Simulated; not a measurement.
# Point defect: Sb on a P site in BP

Theory: DFT PBE, scalar-relativistic, plane waves, PAW. Run with 420 eV cutoff, 2×2×2 k-mesh, shifted by half a step, Gaussian smearing of 0.01 eV, collinear spin in charge +1, -1 alone.

Host crystal, relaxed:

```yaml
crystal:
  lattice:
    - [0.00000, 2.27410, 2.27410]
    - [2.27410, 0.00000, 2.27410]
    - [2.27410, 2.27410, 0.00000]
  atoms:
    - { symbol: B, position: [0.00000, 0.00000, 0.00000] }
    - { symbol: P, position: [0.25000, 0.25000, 0.25000] }
```

Supercell of 32 atoms, rows in host cell vectors: 1 1 -3; 1 1 1; 1 -3 1. Atoms relax at the host's cell from a start displaced at random by 0.05 Å near the defect, so other minima may exist. The cell is small, so energies carry finite-size errors of tenths of an eV. The host's Kohn–Sham gap is 1.25 eV.

Spin-orbit coupling is left out, which matters for the bands and energies of heavy elements.

Defect: Sb on a P site at (0.250, 0.250, 0.250) of the host cell, charge -1.

(1) Give the relaxed supercell.

Answers

(1)
```xyz
32
Lattice="-4.5482 -4.5482 4.5482 4.5482 4.5482 4.5482 -4.5482 4.5482 -4.5482" Properties=species:S:1:pos:R:3 pbc="T T T"
B    -0.1168    2.3877    2.3881
B     0.0182    0.0173    4.5469
B     2.2536    2.2527    4.5469
B    -4.5490    2.2527    2.2532
B    -2.2946    4.5655    2.2722
B    -4.5300    2.2717   -2.2950
B     0.0181    4.5465    0.0177
B    -2.2946    2.2717    4.5659
B    -4.5490    0.0173    0.0178
B    -2.2756    2.2527    0.0177
B     2.2536    4.5465    2.2532
B    -4.5300   -2.2955    2.2722
B    -2.2756    0.0173    2.2532
B    -0.1168   -0.1176   -0.1172
B    -2.1596   -2.1605    4.4310
B    -2.1597    4.4305   -2.1601
Sb    1.1359    1.1350    1.1355
P    -3.3988    3.3813   -1.1109
P    -1.1104    5.6697   -1.1109
P    -3.4123    1.1350    1.1355
P    -1.1660    3.4369    1.1489
P     1.1359    5.6832    1.1355
P    -3.3988   -1.1113    3.3818
P    -1.1660    1.1485    3.4373
P     1.1224    3.4369    3.4373
P    -1.1660    1.1215   -1.1664
P    -1.1104   -1.1113    5.6702
P     1.1359    1.1350    5.6837
P    -1.1660   -1.1668    1.1220
P    -3.4258    3.3813    3.3818
P    -5.6586    1.1485   -1.1664
P    -5.6586   -1.1668    1.1490
```
Around the defect: 4 B at 2.17 Å. The run ended with a moment of 0.50 μB, which may not be the ground spin state.

Wall time of the runs with 32 atoms in the input, where recorded: PBE single point, 1.7 s; PBE relaxation (3 runs), 25 to 91 s each. They ran on 4 threads of Arm Neoverse V2. Launch command of the longest: `dft run input.yaml --threads 4 --pin off --max-ram 10240MiB --backend cpu --events-out ev --progress --plain --runs-dir out`. This isn't a like-for-like benchmark. The machines were shared with other jobs. The program was a development build.
